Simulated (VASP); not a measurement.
A run of VASP 6.6.1 is set up as follows.

File run.py:

```python
from ase.calculators.vasp import Vasp
from ase.dft.bandgap import bandgap
from ase.spacegroup import crystal

atoms = crystal(
    ['Ba', 'O'],
    basis=[[0.0, 0.0, 0.0], [0.5, 0.5, 0.1093]],
    spacegroup=139,
    setting=1,
    cellpar=[3.8016, 3.8016, 6.7786, 90.0, 90.0, 90.0],
    primitive_cell=True,
)
calc = Vasp(
    directory='calc',
    xc='pbe',
    pp='PBE',
    setups='gw',
    prec='Accurate',
    encut=550,
    ediff=1e-06,
    ismear=0,
    sigma=0.1,
    lreal=False,
    lasph=True,
    nelm=80,
    algo='Normal',
    isif=2,
    lwave=False,
    lcharg=False,
    kpts=[10, 10, 10],
    gamma=True,
    nbands=18,
)
atoms.calc = calc

print('energy (eV):', atoms.get_potential_energy())
print('free energy (eV):', atoms.get_potential_energy(force_consistent=True))
print('forces (eV/A):')
print(atoms.get_forces())
print('stress (eV/A^3, Voigt):', atoms.get_stress())
print('Fermi level (eV):', calc.get_fermi_level())
gap, top, bottom = bandgap(calc)
print('band gap (eV):', gap, 'from (spin, k, band)', top, 'to', bottom)
```

Potentials or basis: VASP PAW PBE potentials, release 64 (Ba_sv_GW, O_GW).

Launch:

```sh
$ python run.py
```

Q: Estimate the pressure.

A: 3.0 GPa.

Q: What does it give for the band gap on the k mesh?

A: 2.27 eV, direct.

Q: Estimate the largest force.

A: 0.164 eV/Å.

Forces in eV/Å, atoms in the order of the input:
```
Ba   0.000  0.000  0.000
O    0.000  0.000  0.164
O    0.000  0.000 -0.164
```

Caveat: spin-orbit coupling is left out, which moves the levels of the heavy elements. A k mesh can miss the band edges.

Timing: the PBE single point behind this (3 atoms in its input) took 90 s on one MPI rank of Intel Xeon 6975P-C (Granite Rapids). The host was shared, so the time is rough.
